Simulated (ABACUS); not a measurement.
**MgSe in ABACUS: the effect of functional**

MgSe:

```
CELL_PARAMETERS angstrom
0.00000 2.98859 2.98859
2.98859 0.00000 2.98859
2.98859 2.98859 0.00000
ATOMIC_POSITIONS crystal
Se 0.75000 0.75000 0.75000
Mg 0.00000 0.00000 0.00000
```

The cell comes from a database or a generator and needn't be the stable form of this composition.

The cell isn't the ideal one: volume scaled by 1.02.

Alike in all runs:

```yaml
Program: ABACUS 3.10.1
Task: equation of state
Potentials_or_basis: SG15 ONCV 1.2 PBE
Cutoff: 1184 eV
Density_cutoff: 4735 eV
Basis: plane waves
k_mesh: 6 × 6 × 6
Occupations: fermi-dirac, width 0.05 eV
Spin: no spin polarisation
```

```tsv
functional	gap on the mesh (eV)	pressure (GPa)
LDA	2.26	-1.8
PBEsol	2.39	-0.3
TPSS	2.81	0.4
SCAN	?	?
```

Q: What does the run with functional SCAN give?

A: gap on the mesh 3.16 eV; pressure -0.6 GPa.

Caveats: the potentials were made for another functional, which shifts forces and pressure.

Timing: 4 timed runs behind this (inputs of 2 atoms) needed 9.9 to 39 s of wall time each, on 4 MPI ranks of Intel Xeon Platinum 8375C (Ice Lake). The hosts were shared, so the times are rough.
